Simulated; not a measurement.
input.yaml

```yaml
crystal:
  lattice:
    - [6.4474698237, -1.9119285143, 0.0076902071]
    - [6.4474698237, 1.9119285143, 0.0076902071]
    - [-0.0535874676, 0.0, 3.9823766038]
  atoms:
    - { symbol: Nb, position: [0.8536457125, 0.8536457125, 0.9334866509] }
    - { symbol: Nb, position: [0.1463542875, 0.1463542875, 0.0665133491] }
    - { symbol: O, position: [0.8512102737, 0.8512102737, 0.4879447918] }
    - { symbol: O, position: [0.1487897263, 0.1487897263, 0.5120552082] }
    - { symbol: O, position: [0.0, 0.0, 0.0] }
    - { symbol: O, position: [0.684790852, 0.684790852, 0.0039708324] }
    - { symbol: O, position: [0.315209148, 0.315209148, 0.9960291676] }
basis:
  ecutwfc: 500
kpoints:
  mp_grid: { grid: [6, 6, 6] }
hamiltonian:
  xc: r2scan
scf:
  occupations: { method: gaussian, width: 0.02 }
  n_extra_bands: 28
output:
  forces: false
  stress: false
  eigenvalues: true
  optics: { e_range: [0, 14], sigma: 0.1, nscf_kmesh: { grid: [9, 9, 9] } }
checkpoint:
  read: start.run
  write: ck
  compress: false
  write_wavefunctions: false
  write_every: 100000
```

Launched with
```bash
dft run input.yaml --threads 2 --pin off --max-ram 5120MiB --backend cpu --events-out ev --progress --plain --runs-dir out
```

The calculation used an electronic-structure code, DFT r2SCAN, scalar-relativistic, plane waves, PAW.

From the run's log, abridged (final results; tables in files aren't shown):

```
SCF 1 converged in 6 iterations: F = -11977.337851 eV  dr2 = 2.06e-12
SCF converged after 6 iterations
Free energy (F): -11977.337851 eV
Harris-Foulkes:  -11977.337851 eV  (|F-HF|=1.27e-11)
Internal energy: -11977.337851 eV  (E = F + TS)
E sigma→0 (E₀):  -11977.337851 eV
Fermi energy:    7.315789 eV
--- Per-component energies (eV) ---
  E_band       = -533.036110
  E_kinetic    = 1665.218641
  E_local      = -4725.129915  (includes V_loc(G=0)·N_el)
  E_nonlocal   = 464.792869
  E_hartree    = 1697.624986
  E_xc         = -705.717605
  E_vxc        = -1000.933410  (∫ρ·V_xc dr)
  E_paw        = -6976.743992  (= ΣΔE_a)
  E_vpaw       = -396.185659  (= ΣTr[D̂ρ^β])
  E_aug_tail   = 0.005277  (compensation charges beyond the density's cutoff)
  E_vtau       = 63.946105  (kinetic-family band-sum trace: ∫τ·v_τ [+ j·A + Jᵃ·Aᵃ] dr)
  E_ewald      = -3396.843547
  E_core_change = -0.544566  (= ΣΔE_core)
  E_smearing   =  0.000000  (= −TS)
--- Band table (eV; the first three rows and the last of 68) ---
  k-point 0: bands = ["-50.4764", "-50.4518", "-26.1338", "-25.9597", "-25.9476", "-25.8466", "-25.7739", "-25.7724", "-12.8370", "-12.2743", "-11.5358", "-11.4742", "-11.4347", "1.2970", "1.4161", "1.4771", "3.0823", "3.1157", "3.6186", "3.8648", "3.9759", "4.2310", "4.4759", "4.4770", "4.7354", "4.8632", "4.9963", "5.1897", "8.9228", "9.2694", "9.5562", "10.8135", "11.0513", "11.7273", "11.9181", "12.9887", "13.0332", "13.5793", "13.9480", "17.2555", "17.6281", "19.9720", "21.8072", "22.0688", "22.3672", "23.1003", "23.3721", "24.0734", "24.3902", "25.1450", "25.2910", "26.2669", "26.5481", "26.8227", "27.6181", "28.2049"]
  k-point 1: bands = ["-50.4758", "-50.4512", "-26.1323", "-25.9973", "-25.9834", "-25.8453", "-25.7727", "-25.7720", "-12.8122", "-12.2669", "-11.5029", "-11.2677", "-11.1754", "1.2731", "1.3988", "1.4284", "2.4537", "3.0094", "3.1076", "3.5740", "3.8045", "3.9550", "4.3024", "4.4850", "4.5908", "4.6697", "4.6826", "5.1264", "9.3130", "9.7549", "10.0408", "11.0405", "11.1829", "11.7442", "12.3247", "13.1975", "13.5655", "14.0459", "14.8125", "17.4339", "17.7891", "19.0852", "21.9489", "22.0104", "22.8050", "22.9792", "23.0409", "23.4869", "24.3698", "24.9283", "25.0251", "25.9015", "26.2818", "27.9628", "28.0173", "28.9921"]
  k-point 2: bands = ["-50.4745", "-50.4501", "-26.1298", "-26.0712", "-26.0536", "-25.8427", "-25.7708", "-25.7705", "-12.7753", "-12.2554", "-11.4938", "-10.7349", "-10.6071", "0.9752", "1.3250", "1.3601", "1.6375", "1.7986", "2.2576", "3.0245", "3.3920", "3.8224", "3.9362", "4.0984", "4.2447", "4.6593", "4.7892", "5.5643", "9.8747", "10.6668", "10.9534", "11.6027", "11.6727", "11.8289", "13.1341", "13.3501", "13.5920", "15.3441", "16.3917", "17.2868", "18.2778", "18.7837", "21.2694", "21.8484", "22.4916", "22.5037", "22.7407", "23.4624", "23.7408", "24.8395", "25.3258", "25.4342", "26.7725", "28.2059", "28.6155", "28.8117"]
  k-point 67: bands = ["-50.4714", "-50.4520", "-26.1145", "-26.1006", "-25.9802", "-25.9058", "-25.8460", "-25.7646", "-12.6174", "-12.2880", "-11.5848", "-10.4184", "-10.3053", "0.3824", "0.7523", "0.8925", "1.1906", "2.0216", "2.3503", "2.9324", "3.3974", "3.4908", "3.6093", "4.3485", "4.4479", "4.4488", "4.8937", "5.8185", "9.8192", "11.0856", "11.2433", "11.6633", "11.8009", "12.1957", "12.2447", "14.2027", "15.2884", "15.4436", "16.6194", "16.6970", "17.8395", "19.9144", "21.2002", "21.3578", "21.4434", "21.7450", "23.5869", "24.0062", "24.2666", "25.1608", "25.4390", "26.1938", "26.8213", "26.9293", "27.0550", "28.6721"]
```

The calculation finished and met its thresholds.

The run took 7 min on 2 threads of Intel(R) Xeon(R) 6975P-C (Granite Rapids), on a shared host, peak memory 3.7 GiB.

The run starts from the saved density of an earlier one, so iterations and time are fewer than from atoms.